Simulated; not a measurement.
Take a crystal in which K has been replaced by Rb on all its sites, with the cell rescaled by a rough guess (in some cases also distorted within its space group) and nothing relaxed:

```xyz
2
Lattice="3.8742 0.0000 0.0000 0.0000 3.8742 0.0000 0.0000 0.0000 3.8742" Properties=species:S:1:pos:R:3 pbc="T T T"
Rb    0.0000    0.0000    0.0000
Cl    1.9371    1.9371    1.9371
```

Computed with DFT PBEsol, scalar-relativistic, plane waves, PAW.

Plane waves to 420 eV, a k mesh through Γ of 6×6×6 on the computed 2-atom cell and Gaussian smearing (0.02 eV); no spin polarisation.

Question: What pressure does the cell carry?

Answer: The pressure is 0.2 GPa (positive in compression), so the cell would hardly change its volume.

Question: Is it a metal on this mesh?

Answer: No: the gap is 4.99 eV, the least direct gap 5.07 eV.

Question: What is its energy against the elements in their standard states?

Answer: -1.955 eV/atom at this unrelaxed geometry, with the elements in the same functional.

This CsCl-type form isn't the usual stable structure of the compound.

Cost: 1 run of about 0.038 core-minutes, on Arm Neoverse N1 (shared hosts).